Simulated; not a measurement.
# Na2AlZnF7: which input changes reach the field gradients?

Cell: a COD entry, its atoms then relaxed with PBE in this cell.

Space group Imma (No. 74); a = 7.0920, b = 10.0920, c = 7.3370 Å.

| site | Wyckoff | site symmetry | x | y | z |
| --- | --- | --- | --- | --- | --- |
| Na1 | 4d | .2/m. | 0.2500 | 0.2500 | 0.7500 |
| Na3 | 4a | 2/m.. | 0.0000 | 0.0000 | 0.0000 |
| Al | 4b | 2/m.. | 0.0000 | 0.0000 | 0.5000 |
| Zn | 4c | .2/m. | 0.2500 | 0.2500 | 0.2500 |
| F9 | 16j | 1 | 0.1873 | 0.3877 | 0.4383 |
| F17 | 4e | mm2 | 0.0000 | 0.2500 | 0.1207 |
| F19 | 8h | m.. | 0.5000 | 0.9165 | 0.2239 |

One atom of each set is listed; the run and its k-mesh use a cell of 22 atoms with edges of 7.18, 7.18, 7.18 Å.

Reference run. All values are calculated (DFT, PBE, plane waves and PAW, scalar-relativistic, 420 eV cutoff, Γ-centred 4×4×4 k-points, Fermi–Dirac smearing 0.02 eV), not measured.

It gives V_zz (10²¹ V/m²) F9 7.83 (η 0.46), Zn -2.28 (η 0.24), Na3 -1.56 (η 0.27), among others. Each of these runs changes the input as listed (caps on SCF iterations aside):

A. hamiltonian.xc: pbe → r2scan; scf.occupations.width: 0.02 → not typed; scf.occupations.method: fermi_dirac → tetrahedron
B. scf.occupations.method: fermi_dirac → cold; scf.occupations.width: 0.02 → 0.2; scf.algorithm: not typed → direct_min

(1) Which of these changes matter for the gradients?

## Answers

(1) 

```
run  F9 V_zz (η)   Zn V_zz (η)  Na3 V_zz (η)  largest change of a gradient tensor, all atoms                                                note
  A  7.47 (0.48)  -2.34 (0.24)  -1.67 (0.26)                                            0.62  converged; another functional; cutoff taken 500 eV
  B  7.83 (0.46)  -2.28 (0.24)  -1.56 (0.27)                                            0.00                                           converged
```

Run A moves them most, on F17 (V_zz from 5.53 to 4.90).

In run A the shift comes from hamiltonian.xc: the other keys steer the path to self-consistency or leave the density as it is (the gap is far wider than the smearing).

Cost: 3 timed runs behind this (inputs of 22 atoms) needed 85 s to 2.1 min of wall time each, on one thread of Arm Neoverse V2. Launch command: `dft run input.yaml --threads 1 --pin off --max-ram 3072MiB --backend cpu --events-out ev --progress --plain --runs-dir out`. The hosts were shared, so the times are rough. The program was a development build.
